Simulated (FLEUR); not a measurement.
**CsBr under changes of volume**

One of the cells (49.070 Å³/atom); the others are scaled copies at fixed shape and fractional positions:

```
Cs Br
1.0
     0.00000    3.66104    3.66104
     3.66104    0.00000    3.66104
     3.66104    3.66104    0.00000
Cs Br
1 1
Direct
  0.00000 0.00000 0.00000
  0.50000 0.50000 0.50000
```

The cell comes from a database or a generator and needn't be the stable form of this composition.

* Program: FLEUR MaX-R8.1 (later development tree)
* Functional: PBE
* Potentials or basis: all-electron
* Basis: FLAPW
* Kmax: 4.1 1/bohr
* k mesh: 6 × 6 × 6
* Occupations: fermi-dirac, width 0.05 eV
* Spin: no spin polarisation

| volume (Å³/atom) | energy over the lowest point (meV/atom) | gap on the mesh (eV) |
| --- | --- | --- |
| 46.125 | ? | ? |
| 47.107 | 8.15 | 4.44 |
| 48.088 | 3.85 | 4.39 |
| 49.070 | 1.19 | 4.34 |
| 50.051 | 0.00 | 4.29 |
| 51.032 | 0.09 | 4.24 |
| 52.014 | 1.33 | 4.20 |

**Question.** What does the run at 46.125 Å³/atom give?

**Answer.** Energy over the lowest point 14.31 meV/atom; gap on the mesh 4.50 eV.

Worked out: A Birch-Murnaghan fit of order 3 (a polynomial in V^(-2/3)) to the other rows has its minimum at 50.46 Å³/atom with B0 = V·E''(V) = 10.3 GPa and B' = 5.3. It gives 14.32 meV/atom at 46.125 Å³/atom, against the run's 14.31. A straight line through the other rows of the gap, of slope -2.45 eV per unit of ln V (its deformation potential), extrapolates to 4.49 eV, against the run's 4.50.

Energies are extrapolated to zero smearing.

Caveats: spin-orbit coupling is left out, which moves the levels of the heavy elements.

Timing: 7 timed runs behind this (PBE equation of state; inputs of 2 atoms) needed 66 to 97 s of wall time each (median 79 s), on one thread of Intel Xeon Platinum 8259CL (Skylake/Cascade Lake). Launch command: `inpgen -f crystal.txt -profile fastHighL; fleur_MPI`. The hosts were shared, so the times are rough.
